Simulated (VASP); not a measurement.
# Be8H15O16 (a cell with a defect) in VASP: notebook, part 2 of 2

VASP 6.6.1. Earlier steps stand in the parts before.

### Step 3. Single point, PBEsol

Input file INCAR:

```
PREC = Accurate
ENCUT = 520
EDIFF = 1E-7
ISMEAR = -1
SIGMA = 0.05
LREAL = Auto
LASPH = True
NELM = 80
ALGO = Fast
ISIF = 2
LWAVE = False
LCHARG = True
GGA = PS
LELF = True
LVHAR = True
NBANDS = 88
NELECT = 128.0
```

Input file KPOINTS:

```
regular mesh
0
Gamma
  2 2 2
```

Input file POSCAR:

```
Be8H15O16
1.0
   -4.5098960000     -4.6574550000      0.0000000000
    4.5098960000     -4.6574550000      0.0000000000
    0.0000000000      0.0000000000      7.0281110000
Be H O
8 15 16
Direct
    0.8930183315      0.9202251673      0.8971400708
    0.8172247525      0.3558837371      0.3684347046
    0.1376136948      0.5607720115      0.1135867091
    0.1213354895      0.1523118136      0.6325881876
    0.4390936464      0.3901789929      0.8900257836
    0.3245610819      0.8805605994      0.3746668201
    0.5738923084      0.1174294543      0.1705721495
    0.6149056533      0.6705388652      0.5847801778
    0.8541304433      0.5888249905      0.8860560114
    0.8858546273      0.6570910372      0.3426098421
    0.9943300121      0.2116290363      0.1188655102
    0.2699157537      0.5854440941      0.5488387989
    0.7524058419      0.3648137555      0.6754873393
    0.0167574821      0.9133856970      0.1879594673
    0.2350768038      0.1963175951      0.3689327047
    0.1116533588      0.4861409301      0.8174315972
    0.3574571169      0.1292035164      0.9213001901
    0.4436923470      0.7171132862      0.0301361205
    0.7809046900      0.0892701157      0.5521967425
    0.1420761650      0.8229787845      0.7556084416
    0.5316945951      0.4260602302      0.2062574140
    0.6375932509      0.7953352476      0.3367618980
    0.5782913386      0.9494528908      0.7768090174
    0.8074201603      0.5834682111      0.4296744886
    0.9860921272      0.6610735459      0.9346465928
    0.8914040521      0.1991486210      0.5324332527
    0.3974781248      0.5874159859      0.0305060634
    0.6557623843      0.4804590070      0.7541002127
    0.0930425721      0.7871162270      0.2643099974
    0.1035594949      0.3383986131      0.1851422096
    0.2345964500      0.3434016198      0.7554092415
    0.2573029635      0.0963236416      0.4554139797
    0.5003820840      0.1397529254      0.9605141410
    0.3901858597      0.6799264656      0.5282642804
    0.8558604934      0.0679487544      0.0904510472
    0.0939572017      0.9539326867      0.8032883943
    0.5591165979      0.2899307896      0.2890534882
    0.5229663710      0.8795377864      0.2497541658
    0.6949088527      0.8777955534      0.7224274062
```

Potentials or basis: VASP PAW PBE potentials, release 64 (Be, H, O).

Run with:

```
$ cat potpaw_PBE.64/Be/POTCAR potpaw_PBE.64/H/POTCAR potpaw_PBE.64/O/POTCAR > POTCAR
$ mpirun -np 1 vasp_std > vasp.out
```

It took 8.4 min on 1 thread of AMD EPYC 7R43 (Zen 3), shared host; peak memory 0.4 GiB.

It converged, with:

* Free energy: -223.2224 eV
* Largest force: 6.759 eV/Å
* Band gap on the k mesh: 3.72 eV, indirect (least direct gap 3.76 eV)

Forces on the atoms (eV/Å):
```
Be   0.786  1.112  1.484
Be  -0.813  1.107 -0.494
Be   1.143 -1.057  0.263
Be  -0.211  0.079  1.112
Be  -0.424 -1.275 -1.716
Be   0.255  2.456  0.068
Be  -4.880  1.495 -2.710
Be  -2.164 -0.346  2.756
H   -0.478 -0.524  0.413
H   -0.163 -3.611 -1.626
H    0.121 -0.067  0.222
H   -0.972 -1.681  0.039
H    2.407  0.048  1.808
H   -0.767  0.703  0.801
H    3.606 -2.341 -4.287
H   -2.775  0.236 -0.908
H    0.142  1.470  0.185
H    1.672 -4.307  0.195
H   -0.585 -1.455  0.333
H   -0.806  0.165 -0.335
H   -0.950  1.401  1.284
H    2.508  0.181 -2.687
H    1.462  0.078  0.687
O    1.573  2.606  1.943
O   -0.721  3.084 -0.474
O    1.163  1.538  0.418
O   -2.347  6.336  0.190
O   -2.156  0.734 -1.264
O   -0.769 -0.838 -0.716
O    1.369  0.880  0.299
O    3.848 -0.176  0.990
O   -4.087  2.303  4.701
O    1.732 -0.458 -0.920
O    2.377  1.370 -0.641
O   -0.560  0.276 -0.773
O    0.962 -4.081 -2.548
O    2.956 -5.460  1.468
O   -2.015 -1.529  1.559
O   -1.440 -0.452 -1.117
```

Levels at points of the mesh, in eV from the valence-band top:
| k point | band 62 | band 63 | band 64 | band 65 | band 66 | band 67 |
| --- | --- | --- | --- | --- | --- | --- |
| (0.00, 0.00, 0.00) | -0.66 | -0.31 | -0.04 | 3.72 | 5.94 | 6.17 |
| (0.50, 0.00, 0.00) | -0.61 | -0.45 | 0.00 | 4.89 | 5.05 | 6.37 |
| (0.00, 0.50, 0.00) | -0.63 | -0.26 | -0.11 | 4.77 | 5.19 | 6.32 |
| (0.50, 0.50, 0.00) | -0.75 | -0.28 | -0.05 | 5.25 | 5.41 | 5.89 |
| (0.00, 0.00, 0.50) | -0.73 | -0.38 | -0.07 | 4.71 | 4.95 | 6.43 |
| (0.50, 0.00, 0.50) | -0.70 | -0.39 | -0.02 | 5.28 | 5.45 | 5.92 |
| (0.00, 0.50, 0.50) | -0.60 | -0.26 | -0.10 | 5.14 | 5.58 | 5.79 |
| (0.50, 0.50, 0.50) | -0.63 | -0.26 | -0.05 | 5.47 | 5.76 | 5.99 |

Caveat: the k mesh is coarse (spacing up to 0.48 Å⁻¹), so the values aren't converged; the cell carries a net charge on a neutralising background, which shifts energy and pressure; the cell is charged against a uniform background, so pressure and absolute levels hang on convention; the PAW data sets were made with another functional, which shifts forces and pressure a little.

### Step 4. Single point, PBEsol

Input file INCAR:

```
SYSTEM = Be8H15O16
  PREC = Accurate
  ENCUT = 520
  EDIFF = 1E-7
  ISMEAR = -1
  SIGMA = 0.05
  LREAL = Auto
  LASPH = .TRUE.
  NELM = 80
  ALGO = Fast
  ISIF = 2
  LWAVE = .FALSE.
  LCHARG = .TRUE.
  GGA = PS
  LELF = .TRUE.
  LVHAR = .TRUE.
  NBANDS = 88
  NELECT = 128.0
```

Input file KPOINTS:

```
Automatic mesh
0
G
  2 2 2
  0 0 0
```

Input file POSCAR:

```
Be8H15O16
1.0
   -4.5098960000     -4.6574550000      0.0000000000
    4.5098960000     -4.6574550000      0.0000000000
    0.0000000000      0.0000000000      7.0281110000
Be H O
8 15 16
Direct
    0.8742614351      0.9043064738      0.9061467584
    0.8022426518      0.3744944288      0.3688188761
    0.1375231453      0.5846953195      0.1047080787
    0.1290887249      0.1687348719      0.6630088796
    0.4510706343      0.3881645274      0.8389025159
    0.2950494692      0.8361262480      0.3598691028
    0.6576023889      0.0815137164      0.1319131129
    0.6574023908      0.6408388160      0.6303827586
    0.8745438203      0.5330060111      0.9155518460
    0.9686680082      0.6409664381      0.4647479244
    1.0385859865      0.2379910282      0.1084501938
    0.3294836159      0.5821945431      0.6094952114
    0.7568644003      0.3155238461      0.6893317422
    0.0166297158      0.8759178236      0.2390115922
    0.1551284859      0.1327111175      0.3611212174
    0.0841095924      0.5051392570      0.7838806188
    0.3583572998      0.0922536025      0.9678845425
    0.4565983755      0.6512813571      0.0775741874
    0.8936883617      0.0551989598      0.5477574273
    0.2043721334      0.8725250132      0.7276919787
    0.4863930844      0.3941736629      0.2040804421
    0.6072985317      0.7785441657      0.2107963292
    0.5516668468      0.9126951277      0.7733657024
    0.8049285791      0.6162767787      0.4518995218
    0.9660156921      0.6505538722      0.9416470514
    0.9037562421      0.2185519713      0.5443994837
    0.3839842392      0.5603297692      0.0085371446
    0.6544343967      0.4430104525      0.7586818136
    0.1270400624      0.7514225315      0.2418999928
    0.0674583956      0.3617889079      0.1885143817
    0.1937153520      0.3865801098      0.7744755312
    0.2253654844      0.0494412502      0.4738257549
    0.4796105431      0.1785171254      0.9625488271
    0.3931324957      0.6832278771      0.5237253652
    0.8486367597      0.0396380599      0.0721104149
    0.1150009573      0.9836462653      0.7817036470
    0.6136604093      0.3290862195      0.2776848573
    0.5220987458      0.9164980845      0.2530267379
    0.6866616964      0.8581734120      0.7366702091
```

Run with:

```
$ cat potpaw_PBE.64/Be/POTCAR potpaw_PBE.64/H/POTCAR potpaw_PBE.64/O/POTCAR > POTCAR
$ mpirun -np 1 vasp_std > vasp.out
```

Wall time 7.2 min (1 thread of AMD EPYC 7R43 (Zen 3), shared host); peak memory 0.39 GiB.

Results (log left out):

```yaml
Free_energy: -223.8093 eV
Largest_force: 7.872 eV/Å
Band_gap_on_the_k_mesh: 4.02 eV, indirect (least direct gap 4.10 eV)
```

Forces in eV/Å, atoms in the order of the input:
```
Be  -2.151  0.396 -1.912
Be  -1.032 -2.507  0.591
Be  -1.888  2.223 -2.385
Be   1.234 -1.651 -1.738
Be   1.116  1.928  2.906
Be  -1.126 -3.114  2.329
Be   6.940  3.013  2.175
Be   1.490 -0.321 -0.984
H    0.831 -0.311  0.363
H    2.145  2.498 -0.454
H    0.718 -0.364  0.210
H    0.434  0.419 -0.808
H    1.885 -0.188  0.376
H   -1.875  0.692 -1.076
H   -1.130 -0.805  1.612
H   -1.461 -0.518  0.380
H    0.284 -0.148  0.004
H    0.300 -3.824  1.616
H    2.393 -1.415 -0.366
H    0.352  0.261  0.098
H   -2.082 -0.853  1.099
H    2.688 -1.006  1.575
H    0.575 -0.350  0.105
O   -3.110 -2.270  0.089
O    0.498  0.356 -0.566
O   -0.268  2.303  0.886
O    0.757  3.473 -1.113
O   -2.686 -0.642 -1.834
O    3.900 -1.188  1.848
O    0.188  0.682  0.857
O   -0.761  0.519 -2.325
O    1.300 -0.469 -3.091
O   -0.967  0.817 -0.489
O   -1.093 -0.215  1.263
O   -4.752 -3.069 -0.858
O   -0.970  2.105  2.637
O    1.479  2.741 -2.274
O   -3.263  1.582 -1.521
O   -0.889 -0.780  0.774
```

Levels at points of the mesh, in eV from the valence-band top:
```csv
k point,band 62,band 63,band 64,band 65,band 66,band 67
"(0.00, 0.00, 0.00)",-0.30,-0.17,-0.08,4.02,6.18,6.54
"(0.50, 0.00, 0.00)",-0.40,-0.27,-0.08,5.15,5.46,6.59
"(0.00, 0.50, 0.00)",-0.30,-0.21,-0.13,5.05,5.55,6.33
"(0.50, 0.50, 0.00)",-0.43,-0.32,-0.08,5.70,5.78,6.15
"(0.00, 0.00, 0.50)",-0.32,-0.28,-0.09,4.96,5.26,6.65
"(0.50, 0.00, 0.50)",-0.37,-0.29,-0.08,5.42,5.80,6.26
"(0.00, 0.50, 0.50)",-0.27,-0.22,-0.09,5.50,5.78,6.07
"(0.50, 0.50, 0.50)",-0.35,-0.30,0.00,5.92,6.03,6.43
```

Caveat: the k mesh is coarse (spacing up to 0.48 Å⁻¹), so the values aren't converged; the cell carries a net charge on a neutralising background, which shifts energy and pressure; the cell is charged against a uniform background, so pressure and absolute levels hang on convention; the PAW data sets were made with another functional, which shifts forces and pressure a little.
